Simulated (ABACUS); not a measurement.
CdAu:

```
Au Cd
1.0
     3.32000    0.00000    0.00000
     0.00000    3.32000    0.00000
     0.00000    0.00000    3.32000
Au Cd
1 1
Cartesian
  0.0000 0.0000 0.0000
  1.6600 1.6600 1.6600
```

```yaml
Program: ABACUS 3.10.1
Task: single point
Functional: PBE
Potentials_or_basis: PseudoDojo NC SR 0.4.1 PBE standard
Cutoff: 1401 eV
Density_cutoff: 5606 eV
Basis: plane waves
k_mesh: 8 × 8 × 8
Occupations: fermi-dirac, width 0.05 eV
Spin: no spin polarisation
```

On this cell: largest force zero by symmetry; band gap on the k mesh none (metal or under the smearing width).

The same run follows on a disturbed copy (atoms moved at random, drawn with an rms of 0.05 Å):

```
Au Cd
1.0
     3.32000    0.00000    0.00000
     0.00000    3.32000    0.00000
     0.00000    0.00000    3.32000
Au Cd
1 1
Direct
  0.01540 0.99654 0.00079
  0.51629 0.51501 0.49957
```

Task: What does the disturbed cell give?

Result: The energy (extrapolated to zero smearing) moves by +4.2 meV/atom; largest force 0.275 eV/Å; band gap on the k mesh none (metal or under the smearing width).

Forces on the atoms (eV/Å):
```
Au   0.014  0.274 -0.018
Cd  -0.014 -0.274  0.018
```

Of two timed runs behind this (PBE single point; inputs of 2 atoms), the shorter needed 7.2 s of wall time and the longer 48 s, on 4 MPI ranks of AMD EPYC 9R45 (Zen 5). Launch command: `OMP_NUM_THREADS=1 mpirun -np 4 abacus > log`. The hosts were shared with other jobs.
